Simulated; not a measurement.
# Perturbing Ta₃N₅

Base: a measured structure from the Crystallography Open Database (COD) whose atoms were relaxed with PBE, the cell held.

```xyz
16
Lattice="1.9431 -5.1059 0.0000 1.9431 5.1059 0.0000 0.0000 0.0000 10.2624" Properties=species:S:1:pos:R:3 pbc="T T T"
Ta    1.9431   -3.0806    7.6968
Ta    1.9431    3.0806    2.5656
Ta    1.9431   -3.7402    0.6124
Ta    1.9431    3.7402    5.7436
Ta    1.9431    3.7402    9.6500
Ta    1.9431   -3.7402    4.5188
N     1.9431    2.6926    7.6968
N     1.9431   -2.6926    2.5656
N     1.9431   -4.6261    6.3631
N     1.9431    4.6261    1.2319
N     1.9431    4.6261    3.8993
N     1.9431   -4.6261    9.0305
N     1.9431   -1.9455    5.8842
N     1.9431    1.9455    0.7530
N     1.9431    1.9455    4.3782
N     1.9431   -1.9455    9.5094
```

Atoms are numbered from 1 in the order listed; like atoms form one site, named after its first atom.

The numbers come from a DFT calculation (PBE, plane waves and PAW, scalar-relativistic, 420 eV cutoff, Γ-centred 8×8×3 k-points, Fermi–Dirac smearing 0.02 eV).

Gradients in 10²¹ V/m²:

```tsv
site	atoms	V_zz base	η base	V_zz variant	η variant
Ta1	1, 2	-9.51	0.00	-9.16	0.26
Ta3	3, 4, 5, 6	10.44	0.60	11.87	0.60
N7	7, 8	0.81	0.13	0.90	0.10
N9	9, 10, 11, 12	-2.41	0.79	-2.46	0.70
N13	13, 14, 15, 16	0.69	0.04	0.67	0.07
```

(1) Which change was made?
A. z compressed by 1 %, ions relaxed
B. volume scaled by 1.06, ions relaxed
C. z stretched by 1 %, ions relaxed
D. volume scaled by 0.98, ions relaxed

## Answers

(1) C. The largest change of V_zz is on Ta3, from 10.44 to 11.87. In per cent, |V_zz| changes by -4 to +14 on Ta, -2 to +12 on N (all sites that start above 0.5). Where |V_zz| stays above 0.1, η moves most on Ta1, from 0.00 to 0.26.

Without spin–orbit coupling the gradients at and beside Ta can be off by some per cent, at some sites by more. With these PAW files V_zz is typically within 2 to 3 % of all-electron values, but misses above 10 % occur on Ta.
For the base: At this cell the PBE pressure is 5 GPa, so with PBE the cell would grow if it were relaxed.

Run times: 5 timed runs behind this (inputs of 16 atoms) took 28 to 51 s of wall time each (median 38 s), on 4 threads of Arm Neoverse V2. Launch command: `dft run input.yaml --threads 4 --pin off --max-ram 8192MiB --backend cpu --events-out ev --progress --plain --runs-dir out`. The hosts were shared, and the program was a development build.
